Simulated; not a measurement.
**AlPt3: phonons with PBE**

The system is AlPt3.

```
CELL_PARAMETERS angstrom
3.88993 0.00000 0.00000
0.00000 3.88993 0.00000
0.00000 0.00000 3.88993
ATOMIC_POSITIONS crystal
Pt 0.50000 0.00000 0.50000
Pt 0.50000 0.50000 0.00000
Pt 0.00000 0.50000 0.50000
Al 0.00000 0.00000 0.00000
```

The cell comes from a database or a generator and needn't be the stable form of this composition.

* Program: an electronic-structure code
* Task: phonons
* Functional: PBE
* Potentials or basis: built-in PAW
* Cutoff: 420 eV (not typed: the program's choice for these potentials)
* k mesh: 6 × 6 × 6
* Occupations: fermi-dirac, width 0.05 eV
* Spin: no spin polarisation

The band gap on the k mesh is none (metal or under the smearing width) and the highest phonon frequency at Γ is 220 cm⁻¹.

Levels at points of the mesh, in eV from the Fermi level:
```csv
k point,band 27,band 28,band 29,band 30,band 31,band 32
"(0.00, 0.00, 0.00)",0.19,0.19,0.63,0.63,0.63,6.12
"(0.00, 0.00, -0.50)",-1.95,-0.77,0.63,3.99,5.67,5.67
"(0.00, -0.50, 0.00)",-1.95,-0.77,0.63,3.99,5.67,5.67
"(0.00, -0.50, -0.50)",-1.70,-1.59,-0.87,1.70,1.70,6.69
"(-0.50, 0.00, 0.00)",-1.95,-0.77,0.63,3.99,5.67,5.67
"(-0.50, 0.00, -0.50)",-1.70,-1.59,-0.87,1.70,1.70,6.69
"(-0.50, -0.50, 0.00)",-1.70,-1.59,-0.87,1.70,1.70,6.69
"(-0.50, -0.50, -0.50)",-1.81,-0.39,0.16,0.16,0.16,3.63
```

Phonon frequencies in cm⁻¹ (negative: imaginary):
| q point | frequencies |
| --- | --- |
| (0.000, 0.000, 0.000) | 0 0 0 108 108 108 169 169 169 220 220 220 |

Wall time 2.9 min on 2 threads of Intel(R) Xeon(R) Processor @ 2.50GHz (Skylake/Cascade Lake), on a shared host, peak memory 0.67 GiB.

The run has no spin-orbit coupling, so splittings on Pt are missing.
